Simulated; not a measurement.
# AlGaAs2 (R3m): notebook, part 2 of 2

**11. Band structure, r2SCAN**

The input, input.yaml:

```yaml
crystal:
  lattice:
    - [2.0056614335, 1.1579691685, 6.5458783057]
    - [-2.0056614335, 1.1579691685, 6.5458783057]
    - [0.0, -2.3159383371, 6.5458783057]
  atoms:
    - { symbol: As, position: [0.37473107, 0.37473107, 0.37473107] }
    - { symbol: As, position: [0.87515576, 0.87515576, 0.87515576] }
    - { symbol: Ga, position: [0.49987105, 0.49987105, 0.49987105] }
    - { symbol: Al, position: [0.00024112, 0.00024112, 0.00024112] }
hamiltonian:
  xc: r2scan
  pseudopotentials: { kind: paw }
kpoints:
  mp_grid: { grid: [8, 8, 8] }
  band_path:
    path:
      - [[0.0, 0.0, 0.0], [0.5, 0.0, 0.0], [0.5, 0.1875291921, -0.1875291921]]
      - [[0.8124708079, 0.5, 0.1875291921], [0.5, 0.5, 0.5], [0.0, 0.0, 0.0], [0.3437645961, 0.0, -0.3437645961]]
      - [[0.6562354039, 0.3437645961, 0.0], [0.5, 0.5, 0.0], [0.6562354039, 0.6562354039, 0.1875291921], [0.5, 0.5, 0.5]]
      - [[0.5, 0.0, 0.0], [0.8124708079, 0.3437645961, 0.3437645961]]
    npoints: 14
scf:
  occupations: { method: fermi_dirac, width: 0.05 }
  n_extra_bands: 10
output:
  forces: true
  stress: true
  eigenvalues: true
  fatbands: false
```

Potentials or basis: built-in PAW.

Launch:

```bash
$ dft run input.yaml --threads 2 --pin off --max-ram 5632MiB --backend cpu --events-out ev --progress --plain --runs-dir out
```

Standard output:

```text
Warning: RAYON_NUM_THREADS=2 ignored (pool sized by the plan → 2); use --threads N
basis.fft_grid_basis auto: the FFT boxes are laid along the combinations [[1, 0, -1], [0, 1, -1], [0, 0, 1]] of the cell's own vectors, 4.011, 4.011 and 6.943 Å long. The dense box has 30×30×54 points. Along the cell's own vectors, as sized, it would have 54×54×54, 3.24 times as many. Of the 6 symmetry operations that the crystal satisfies within crystal.symmetry.tolerance (time reversal apart; of a slab, those that keep its plane) the dense box along the cell's own vectors carries 6, and the one as laid loses 4 of those. basis.fft_grid_basis: typed keeps the cell's own vectors: state it where this run's energies or levels are differenced outside the engine with another run's, or held beside a run that keeps those vectors.
scf.n_extra_bands = 10 over 23 filled bands (N_el = 46.0): the run solves 33 bands
Engine: dft, x86_64-unknown-linux-gnu
Pseudopotentials: kind: paw
Pseudopotential: As, paw, valence charge 15, recommended cutoff 500 eV (meta_gga), As.paw
Pseudopotential: Ga, paw, valence charge 13, recommended cutoff 500 eV (meta_gga), Ga.paw
Pseudopotential: Al, paw, valence charge 3, recommended cutoff 500 eV (meta_gga), Al.paw
Functional definition: r2SCAN
  parameter k0 = 0.174
  parameter k1 = 0.065
  parameter a1 = 4.9479
  exchange = r2scan_x(k0 = k0, k1 = k1, a1 = a1)
  correlation = r2scan_c
Crystal: 4 atoms, lattice volume = 91.217 Å³
Basis set: ecut = 500 eV, 2309 PW (Γ), FFT grids on a1−a3, a2−a3, a3, exchange–correlation on 120×120×216 points (64 copies of the dense FFT grid, shifted against one another)
Bands: 33, of which v1, the nominal top of the filled ones, is band 23 counted from 1 (22 counted from 0)
Symmetry: 6 space group operations
Space group: R3m (ITA 160), of the structure as read, at distance tolerance 4.5e-5 Å
k-points: 65 of 512 (time reversal used)
Non-local potential: As, projectors of the file, l = 0: 2, l = 1: 2, l = 2: 3, l = 3: 1
Non-local potential: Ga, projectors of the file, l = 0: 2, l = 1: 2, l = 2: 3, l = 3: 1
Non-local potential: Al, projectors of the file, l = 0: 2, l = 1: 2, l = 2: 1
PAW form: soft (Blöchl's): semilocal exchange-correlation on the pseudo side does not see the compensation charge
PAW frozen core: As, regenerated for the run's functional (the file was generated under x = pbe(κ = 0.804, μ = 0.2195149727645171), c = pbe(β = 0.06672455060314922))
PAW frozen core: Ga, regenerated for the run's functional (the file was generated under x = pbe(κ = 0.804, μ = 0.2195149727645171), c = pbe(β = 0.06672455060314922))
PAW frozen core: Al, regenerated for the run's functional (the file was generated under x = pbe(κ = 0.804, μ = 0.2195149727645171), c = pbe(β = 0.06672455060314922))
PAW one-centre angular grid: As, 590 points (default); XC on 160 Gauss nodes
PAW one-centre angular grid: Ga, 590 points (default); XC on 160 Gauss nodes
PAW one-centre angular grid: Al, 302 points (default); XC on 160 Gauss nodes
Initial density: superposition of atomic densities (neutral atoms: chi_scale 0, normalization atom), corrected by the library's trained network
Initial wavefunctions: pseudopotential atomic-orbital guess
Functional: x = r2scan, c = r2scan; τ floored in thin density (d = 2e-4 eV/Å³)
SCF iter   1: F=—  HF=-14061.959635 eV  |F-HF|=—  |Δ(HF+E_count)|=         —  Δρ=6.15e-3  dr2=2.53e-2  dr2_τ=1.31e-2  ethr=1.77e-3  ⟨swp⟩=6.4  Hψ=9715  notcnv=0  defer=16
preconditioner: auto → Resta (q_TF=auto, 2.434 Å⁻¹)  ε∞=2.7  [insulator: Δε(μ)=1.267 eV  Ē_g=15.383 eV  σ=0.050 eV  W_gap=1.00  n_scr=28 (ndim 8)  ℏωp=19.8 eV  f_vac=0.038  D(μ)=0.00/eV (n_scr^D=0)  ε∞_Penn≈2.7]
SCF iter   2: F=—  HF=-14061.988326 eV  |F-HF|=—  |Δ(HF+E_count)|=   2.87e-2  Δρ=1.97e-3  dr2=4.31e-3  dr2_τ=5.96e-5  ethr=5.51e-5  ⟨swp⟩=2.0  Hψ=4607  notcnv=0  defer=203
SCF iter   3: F=—  HF=-14061.987602 eV  |F-HF|=—  |Δ(HF+E_count)|=   7.24e-4  Δρ=1.49e-3  dr2=1.60e-3  dr2_τ=1.21e-5  ethr=9.38e-6  ⟨swp⟩=2.1  Hψ=2434  notcnv=0  defer=203
SCF iter   4: F=—  HF=-14061.987621 eV  |F-HF|=—  |Δ(HF+E_count)|=   1.90e-5  Δρ=4.24e-4  dr2=2.04e-4  dr2_τ=2.18e-6  ethr=3.47e-6  ⟨swp⟩=2.1  Hψ=2902  notcnv=0  defer=203
SCF iter   5: F=—  HF=-14061.987553 eV  |F-HF|=—  |Δ(HF+E_count)|=   6.78e-5  Δρ=1.29e-4  dr2=1.24e-5  dr2_τ=2.61e-7  ethr=4.44e-7  ⟨swp⟩=2.0  Hψ=3437  notcnv=0  defer=203
SCF iter   6: F=—  HF=-14061.987558 eV  |F-HF|=—  |Δ(HF+E_count)|=   4.34e-6  Δρ=3.86e-5  dr2=2.05e-6  dr2_τ=2.26e-8  ethr=2.70e-8  ⟨swp⟩=2.0  Hψ=2332  notcnv=0  defer=203
SCF iter   7: F=—  HF=-14061.987558 eV  |F-HF|=—  |Δ(HF+E_count)|=   4.39e-7  Δρ=1.06e-5  dr2=1.74e-7  dr2_τ=1.08e-9  ethr=4.45e-9  ⟨swp⟩=2.0  Hψ=2423  notcnv=0  defer=203
SCF iter   8: F=-14061.987558 eV  HF=-14061.987558 eV  |F-HF|=5.77e-10  |Δ(HF+E_count)|=   2.91e-8  Δρ=2.43e-6  dr2=1.02e-8  dr2_τ=1.32e-10  ethr=2.17e-10  ⟨swp⟩=9.4  Hψ=9443  notcnv=0
SCF 1 converged in 8 iterations: F = -14061.987558 eV  dr2 = 1.02e-8
NSCF: frozen V_eff on 130 k-points
SCF converged after 8 iterations
Free energy (F): -14061.987558 eV
Harris-Foulkes:  -14061.987558 eV  (|F-HF|=5.77e-10)
Internal energy: -14061.987558 eV  (E = F + TS)
E sigma→0 (E₀):  -14061.987558 eV
Entropy (-TS):   -0.000000 eV (-0.000 meV/atom)
Fermi energy:    7.670724 eV
--- Per-component energies (eV) ---
  E_band       = -618.733895
  E_kinetic    = 345.276808
  E_local      = -6401.388909  (includes V_loc(G=0)·N_el)
  E_nonlocal   = -902.918545
  E_hartree    = 3288.388195
  E_xc         = -247.727468
  E_vxc        = -259.435270  (∫ρ·V_xc dr)
  E_paw        = -6173.475613  (= ΣΔE_a)
  E_vpaw       = 9.907328  (= ΣTr[D̂ρ^β])
  E_aug_tail   = -0.000051  (compensation charges beyond the density's cutoff)
  E_vtau       = 13.046715  (kinetic-family band-sum trace: ∫τ·v_τ [+ j·A + Jᵃ·Aᵃ] dr)
  E_ewald      = -3966.513982
  E_core_change = -3.627993  (= ΣΔE_core)
  E_smearing   = -0.000000  (= −TS)
  E_closure    = 0.000000  (closes the sum)
  Σ components = -14061.987558   (vs F -14061.987558, Δ=0.00e0)
--- Forces (eV/Å), atoms counted from 1 ---
  atom   1  As    -0.00000000    -0.00000000     0.00713164
  atom   2  As     0.00000000     0.00000000    -0.01310271
  atom   3  Ga     0.00000000     0.00000000    -0.01409083
  atom   4  Al     0.00000000    -0.00000000     0.02004928
  max |Σ_I F_I| component: 1.26e-5 eV/Å
--- Stress (GPa, compression-positive) ---
        0.053065       0.000000       0.000000
        0.000000       0.053065      -0.000000
        0.000000      -0.000000       0.100412
  P = ⅓ Tr σ = 0.0688 GPa (0.688 kbar)
--- Band table (eV; the first three rows and the last of 65) ---
  k-point 0: bands = ["-28.5095", "-28.5095", "-28.4867", "-28.4831", "-28.4831", "-28.3446", "-28.3312", "-28.3312", "-28.3125", "-28.3125", "-8.0917", "-8.0376", "-8.0376", "-7.9646", "-7.9646", "-5.7738", "-4.1025", "0.7333", "5.9184", "5.9184", "6.9400", "6.9608", "6.9608", "8.3036", "9.4251", "11.3219", "11.3219", "11.3275", "11.9897", "11.9897", "15.2916", "15.8600", "16.9320"]
  k-point 1: bands = ["-28.5095", "-28.5093", "-28.4866", "-28.4831", "-28.4831", "-28.3445", "-28.3313", "-28.3312", "-28.3125", "-28.3123", "-8.0927", "-8.0421", "-8.0334", "-7.9667", "-7.9642", "-5.6121", "-4.0033", "0.8505", "4.8692", "5.5588", "5.7284", "6.5994", "6.6834", "9.4257", "10.2608", "11.0775", "11.7840", "11.8661", "11.9611", "12.5406", "15.6192", "15.8063", "16.6849"]
  k-point 2: bands = ["-28.5096", "-28.5088", "-28.4863", "-28.4833", "-28.4830", "-28.3441", "-28.3315", "-28.3312", "-28.3125", "-28.3117", "-8.1017", "-8.0456", "-8.0240", "-7.9715", "-7.9624", "-5.1529", "-3.7604", "1.0663", "3.4821", "3.7578", "5.3563", "5.9250", "5.9571", "9.8430", "10.3860", "11.1513", "12.9234", "12.9260", "13.2215", "13.9024", "14.7195", "15.3647", "16.1788"]
  k-point 64: bands = ["-28.5095", "-28.5095", "-28.4867", "-28.4831", "-28.4831", "-28.3446", "-28.3312", "-28.3312", "-28.3125", "-28.3125", "-8.0937", "-8.0376", "-8.0376", "-7.9645", "-7.9645", "-5.2593", "-4.9437", "2.8552", "3.4983", "6.2031", "6.2031", "6.5088", "6.5088", "8.9909", "9.8134", "12.0129", "12.0129", "12.1690", "12.1690", "13.3536", "14.0120", "15.8897", "15.8897"]
```

Wall time 23 s (2 threads of Intel Xeon 6975P-C (Granite Rapids), shared host); peak memory 0.68 GiB.

Results:

| Quantity | Value |
| --- | --- |
| Free energy | -14061.9876 eV |
| Pressure | 0.1 GPa |
| Largest force | 0.020 eV/Å |
| Band gap on the k mesh | 1.34 eV, direct |
| Band gap along the path | 1.34 eV, direct |

Forces in eV/Å, atoms in the order of the input:
```
As   0.000  0.000  0.007
As   0.000  0.000 -0.013
Ga   0.000  0.000 -0.014
Al   0.000  0.000  0.020
```

Levels at the corners of the path, in eV from the valence-band top:
| point | band 21 | band 22 | band 23 | band 24 | band 25 | band 26 |
| --- | --- | --- | --- | --- | --- | --- |
| Γ | -0.02 | 0.00 | 0.00 | 1.34 | 2.46 | 4.36 |
| L | -2.93 | -1.93 | -1.83 | 2.65 | 2.83 | 5.29 |
| B1 | -3.53 | -1.98 | -1.95 | 2.75 | 3.29 | 5.87 |
| B | -3.53 | -1.98 | -1.95 | 2.75 | 3.29 | 5.87 |
| Z | -0.76 | -0.45 | -0.45 | 2.03 | 2.85 | 5.05 |
| Γ | -0.02 | 0.00 | 0.00 | 1.34 | 2.46 | 4.36 |
| X | -3.38 | -2.16 | -1.87 | 2.63 | 4.16 | 4.75 |
| Q | -3.38 | -2.16 | -1.87 | 2.63 | 4.16 | 4.75 |
| F | -2.49 | -1.02 | -1.02 | 1.65 | 1.82 | 2.61 |
| P1 | -2.41 | -1.67 | -1.16 | 1.90 | 2.33 | 2.96 |
| Z | -0.76 | -0.45 | -0.45 | 2.03 | 2.85 | 5.05 |
| L | -2.93 | -1.93 | -1.83 | 2.65 | 2.83 | 5.29 |
| P | -2.41 | -1.67 | -1.16 | 1.90 | 2.33 | 2.96 |

Caveat: the PAW data sets come from PBE, with cores solved anew for the run's functional, which leaves a small shift of forces and pressure.

**12. Summary**

| task | level | cutoff (eV) | points for each segment of the path | gap on the mesh (eV) | pressure (GPa) | largest force (eV/Å) |
| --- | --- | --- | --- | --- | --- | --- |
| band structure | LDA | 420 | 14 | 0.69 | -2.0 | 0.06 |
| equation of state | LDA | 420 | - | - | - | - |
| band structure | r2SCAN | 500 | 14 | 1.34 | 0.1 | 0.02 |

Alike in all rows: potentials or basis built-in PAW; no spin polarisation; cell as given; k mesh 8 × 8 × 8; smearing fermi-dirac 0.05 eV.

Caveats: the PAW data sets come from PBE, with cores solved anew for the run's functional, which leaves a small shift of forces and pressure (some runs).

Total energies depend on the potentials used, so only differences within one code and one set of settings carry meaning.
